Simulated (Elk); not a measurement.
The cell is COD entry 1534901, as deposited and not checked against the literature; nothing was relaxed. The listed cell was then made from it by scaling, straining or moving an atom.

Elk input for Zr and its output.

These are results of DFT, PBE, all-electron APW+lo, Dirac cores, scalar-relativistic bands in Elk 11.2.3 with local patches, not measurements. Elk works in atomic units (hartree, bohr). Against the base run: volume scaled by 1.05.

```
tasks
  0
  110
  115

xctype
  20

rgkmax
  8.0

gmaxvr
  16.0

lmaxapw
  10

lmaxo
  8

lmaxi
  3

nrmtscf
  2.0

nempty
  8

epspot
  1e-06

epsengy
  1e-05

maxscl
  120

hmaxvr
  6.0

swidth
  0.002

tforce
  .true.

sppath
  './'

avec
  0.00000000000 4.33120273775 4.33120273775
  4.33120273775 0.00000000000 4.33120273775
  4.33120273775 4.33120273775 0.00000000000

atoms
  1
  'Zr.in'
  1
  0.000000000000 0.000000000000 0.000000000000   0.000 0.000 0.000

ngridk
  11 11 11
```

The last loops of INFO.OUT:

```


┌──────────────────┐
│ Loop number : 15 │
└──────────────────┘

Energies :
 Fermi                       :     0.31762464419899
 sum of occupied eigenvalues :     -2131.4631123284
 electron kinetic            :      3718.9237532771
 core electron kinetic       :      3650.4248843663
 Coulomb                     :     -7203.8115317672
 Coulomb potential           :     -5701.4207632792
 nuclear-nuclear             :     -423.42622608292
 electron-nuclear            :     -7868.7478274705
 Hartree                     :      1088.3625217861
 Madelung                    :     -4353.1011501276
 xc potential                :     -148.96610232626
 exchange                    :     -112.27853094160
 correlation                 :     -2.0473041703707
 electron entropic           :    -0.37726464325029E-03
 total energy                :     -3599.2139908668

Density of states at Fermi energy :    25.09666167
 (states/Hartree/unit cell)

Estimated indirect band gap :   0.2934080137E-02
 from k-point 56 to k-point 4
Estimated direct band gap   :   0.2230217866E-01
 at k-point 23

Charges :
 core                        :    28.00000000
 valence                     :    12.00000000
 interstitial                :    2.092365318
 muffin-tins (core leakage)
  species : 1 (Zr)
   atom 1                    :    37.90763468     (  0.2476181205E-05)
 total in muffin-tins        :    37.90763468
 total calculated charge     :    40.00004388
 total charge                :    40.00000000
 error                       :   0.4388314855E-04

RMS change in Kohn-Sham potential (target) :   0.6074590967E-08 (  0.1000000000E-05)
Absolute change in total energy (target)   :   0.3311979071E-05 (  0.1000000000E-04)

Convergence targets achieved

┌──────────────────┐
│ Loop number : 16 │
└──────────────────┘

Energies :
 Fermi                       :     0.31762464670918
 sum of occupied eigenvalues :     -2131.4631123773
 electron kinetic            :      3718.9237533231
 core electron kinetic       :      3650.4248844230
 Coulomb                     :     -7203.8115318565
 Coulomb potential           :     -5701.4207633351
 nuclear-nuclear             :     -423.42622608292
 electron-nuclear            :     -7868.7478275846
 Hartree                     :      1088.3625218110
 Madelung                    :     -4353.1011501890
 xc potential                :     -148.96610236536
 exchange                    :     -112.27853094435
 correlation                 :     -2.0473041704676
 electron entropic           :    -0.37726463588890E-03
 total energy                :     -3599.2139909129

Density of states at Fermi energy :    25.09666096
 (states/Hartree/unit cell)

Estimated indirect band gap :   0.2934080229E-02
 from k-point 56 to k-point 4
Estimated direct band gap   :   0.2230217918E-01
 at k-point 23

Charges :
 core                        :    28.00000000
 valence                     :    12.00000000
 interstitial                :    2.092365328
 muffin-tins (core leakage)
  species : 1 (Zr)
   atom 1                    :    37.90763467     (  0.2476178832E-05)
 total in muffin-tins        :    37.90763467
 total calculated charge     :    40.00004388
 total charge                :    40.00000000
 error                       :   0.4388315054E-04

┌──────────────────────────────┐
│ Self-consistent loop stopped │
└──────────────────────────────┘

Wrote STATE.OUT

Warning : forces can be off the total's slope at a low rgkmax or by a GGA

Forces :
 species :    1 (Zr)
  atom :    1
   Hellmann-Feynman          :    -0.00000000    0.00000000    0.00000000
   IBS                       :     0.00000000   -0.00000000   -0.00000000
   total force               :     0.00000000    0.00000000    0.00000000
   total magnitude           :     0.00000000
```

Elk prints its gap estimates for metals too, where they mean nothing.

Timing: the Elk run behind this took 26 s (wall time) on one thread (processor not recorded).
